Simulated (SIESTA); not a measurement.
The system is As.

```xyz
1
Lattice="2.7037 0.0000 0.0000 0.0000 2.7037 0.0000 0.0000 0.0000 2.7037" Properties=species:S:1:pos:R:3 pbc="T T T"
As    1.3518    1.3518    1.3518
```

This isn't the form of As at room conditions, which is rhombohedral.

* Program: SIESTA 5.4.2
* Task: relaxation of cell and atoms
* Functional: BLYP
* Potentials or basis: PseudoDojo 0.4 standard (PBE files)
* Basis: DZP (energy shift 0.003 Ry; two zetas on semicore shells)
* Grid cutoff: 500 Ry
* Energy shift: 0.003 Ry
* k mesh: 7 × 7 × 7
* Occupations: fermi-dirac, width 0.05 eV
* Spin: no spin polarisation

At the start: pressure 11.8 GPa; volume 19.76 Å³/atom.

Question: Where does the relaxation end?

Answer: Over 6 steps the energy falls by 101.4 meV/atom and the volume is 22.86 Å³/atom (+15.7 %); space group Pm-3m (No. 221, to 0.05 Å).

The path:
| step | energy change (eV) | largest force (eV/Å) | pressure (GPa) | volume (Å³) |
| --- | --- | --- | --- | --- |
| 1 | 0.0000 | 0.0000 | 11.85 | 19.76 |
| 2 | -0.0051 | 0.0000 | 11.39 | 19.84 |
| 3 | -0.0911 | 0.0000 | 3.02 | 21.85 |
| 4 | -0.1011 | 0.0000 | 0.46 | 22.74 |
| 5 | -0.1015 | 0.0000 | -0.12 | 22.91 |
| 6 | -0.1014 | 0.0000 | 0.02 | 22.86 |

Final structure:
```
CELL_PARAMETERS angstrom
2.83808 0.00000 0.00000
0.00000 2.83808 0.00000
0.00000 0.00000 2.83808
ATOMIC_POSITIONS crystal
As 0.50000 0.50000 0.50000
```

Caveat: the volume moved by over 15 %; the potentials were made for another functional, which shifts forces and pressure; the basis of atomic orbitals isn't converged, which shifts pressures, moduli and gaps.

Run time: the BLYP cell relaxation behind this needed 66 s on one thread of AMD EPYC 7R43 (Zen 3). Launch command: `siesta < As.fdf > As.out 2>&1`. The host was shared, so the time is rough.
